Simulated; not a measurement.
Here is a calculation.

The input input.yaml:

```yaml
crystal:
  lattice:
    - [1.58245, -5.57995, 0.0]
    - [1.58245, 5.57995, 0.0]
    - [0.0, 0.0, 4.9732]
  atoms:
    - { symbol: W, position: [0.09314, 0.90686, 0.5] }
    - { symbol: W, position: [0.90686, 0.09314, 0.0] }
    - { symbol: P, position: [0.298, 0.702, 0.3003] }
    - { symbol: P, position: [0.702, 0.298, 0.8003] }
    - { symbol: P, position: [0.4299, 0.5701, 0.6167] }
    - { symbol: P, position: [0.5701, 0.4299, 0.1167] }
hamiltonian:
  xc: pbesol
  pseudopotentials: { kind: paw }
kpoints:
  mp_grid: { grid: [9, 9, 6] }
scf:
  occupations: { method: fermi_dirac, width: 0.05 }
output:
  forces: true
  stress: true
  eigenvalues: true
relax:
  f_tol: 0.01
  max_steps: 40
  cell: { stress_tol: 0.05, p_target: 5.0 }
```

Potentials or basis: built-in PAW.

Command:

```console
$ dft run input.yaml --threads 2 --pin off --max-ram 5632MiB --backend cpu --events-out ev --progress --plain --runs-dir out
```

Question: What does it give for the relaxed volume?

Answer: 14.14 Å³/atom.

Question: Estimate the space group after relaxing (to 0.05 Å).

Answer: Cmc2_1 (No. 36).

Question: What does it give for the band gap on the k mesh?

Answer: None (metal or under the smearing width).

The path:
```
step  energy change (eV)  largest force (eV/Å)  volume (Å³)
   1              0.0000                0.1925        87.83
   2              0.1280                0.3164        82.85
   3              0.0177                0.0535        84.94
   4              0.0195                0.0244        84.87
   5              0.0206                0.0039        84.83
   6              0.0214                0.0040        84.83
```

Caveat: the plane-wave basis is chosen anew once the cell has moved, so the energies of steps on either side of that aren't comparable; the PAW data sets come from PBE, with cores solved anew for the run's functional, which leaves a small shift of forces and pressure. The run has no spin-orbit coupling, so splittings on W are missing.

A run of the PBEsol cell relaxation behind this (6 atoms in its input) needed 69 s on 2 threads of Arm Neoverse V2, with a peak memory of 0.5 GiB. The host was shared, and the program was a development build.
